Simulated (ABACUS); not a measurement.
TiNi under changes of volume

One of the cells (13.340 Å³/atom); the others are scaled copies at fixed shape and fractional positions:

```
Ni Ti
1.0
     2.98807    0.00000    0.00000
     0.00000    2.98807    0.00000
     0.00000    0.00000    2.98807
Ni Ti
1 1
Cartesian
  0.0000 0.0000 0.0000
  1.4940 1.4940 1.4940
```

The cell comes from a database or a generator and needn't be the stable form of this composition.

| Item | Value |
| --- | --- |
| Program | ABACUS 3.10.1 |
| Functional | PBE |
| Potentials or basis | PseudoDojo NC SR 0.4.1 PBE standard |
| Cutoff | 1361 eV |
| Density cutoff | 5442 eV |
| Basis | DZP LCAO (the cutoffs set its grid) |
| k mesh | 9 × 9 × 9 |
| Occupations | fermi-dirac, width 0.05 eV |
| Spin | collinear spin, ferromagnetic start |
| Starting moments | [1.0, 1.0] μB |

```csv
volume (Å³/atom),energy over the lowest point (meV/atom),pressure (GPa)
12.539,?,?
12.806,31.48,12.2
13.073,14.56,8.1
13.340,4.60,4.4
13.606,0.00,1.1
13.873,0.92,-1.9
14.140,6.69,-4.6
```

Question: What does the run at 12.539 Å³/atom give?

Answer: Energy over the lowest point 55.21 meV/atom; pressure 16.8 GPa.

Worked out: A Birch-Murnaghan fit of order 3 (a polynomial in V^(-2/3)) to the other rows has its minimum at 13.69 Å³/atom with B0 = V·E''(V) = 158 GPa and B' = 4.1. It gives 55.38 meV/atom at 12.539 Å³/atom, against the run's 55.21, and -dE/dV = 16.7 GPa, against 16.8.

Energies are extrapolated to zero smearing.

Caveats: the atomic orbitals were generated for these runs and aren't a published set; the basis of atomic orbitals isn't converged, which shifts pressures, moduli and gaps.

Time and hardware: 7 timed runs behind this (PBE equation of state; inputs of 2 atoms) took 15 to 20 s of wall time each (median 16 s), on 4 MPI ranks of Intel Xeon Platinum 8488C (Sapphire Rapids). Launch command: `OMP_NUM_THREADS=1 mpirun -np 4 abacus > log`. The hosts were shared with other jobs.
